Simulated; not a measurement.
A run of the program is set up as follows.

Contents of input.yaml:

```yaml
crystal:
  lattice:
    - [3.2671707815, 0.0, 0.0]
    - [-1.6335853908, 2.8294528953, 0.0]
    - [0.0, 0.0, 3.21706211]
  atoms:
    - { symbol: Ti, position_ang: [1.6335853909, 0.943150965, 0.0], spin: 1.0 }
    - { symbol: S, position_ang: [0.0, 0.0, 1.608531055] }
kpoints:
  mp_grid: { grid: [9, 9, 8] }
  band_path:
    path:
      - [0.0, 0.0, 0.0]
      - [0.5, 0.0, 0.0]
      - [0.3333333333, 0.3333333333, 0.0]
      - [0.0, 0.0, 0.0]
      - [0.0, 0.0, 0.5]
      - [0.5, 0.0, 0.5]
      - [0.3333333333, 0.3333333333, 0.5]
      - [0.0, 0.0, 0.5]
    npoints: 10
scf:
  occupations: { method: fermi_dirac, width: 0.15 }
hamiltonian:
  xc: pbesol
  dispersion: d3bj
  pseudopotentials:
    kind: all_electron
    lapw: { basis_error: 0.001 }
    dirac_shells: { S: ["2p"], Ti: ["2p"] }
  hubbard:
    sites: [{ species: Ti, l: d, u_eff: 2 }]
    double_counting: fll
    projectors: ortho-atomic
magnetization:
  spin_polarized: true
output:
  forces: true
  stress: true
  eigenvalues: true
  hubbard: {}
```

Potentials or basis: all-electron LAPW, inner shells corrected to Dirac's equation.

The run is started by

```sh
$ dft run input.yaml --threads 1 --pin off --max-ram 2560MiB --backend cpu --events-out ev --progress --plain --runs-dir out
```

(1) What does it give for the net moment?

(2) What does it give for the pressure?

(3) Estimate the absolute moment.

## Answers

(1) 0.00 μB per cell.

(2) -8.2 GPa.

(3) 0.00 μB per cell.

Caveat: pairwise dispersion overbinds metals, which lowers pressure and volume; the starting moments weren't kept.

The PBEsol+D3(BJ)+U band structure behind this (2 atoms in its input) took 58 s on one thread of Arm Neoverse V2, with a peak memory of 0.4 GiB. The host was shared, and the program was a development build.
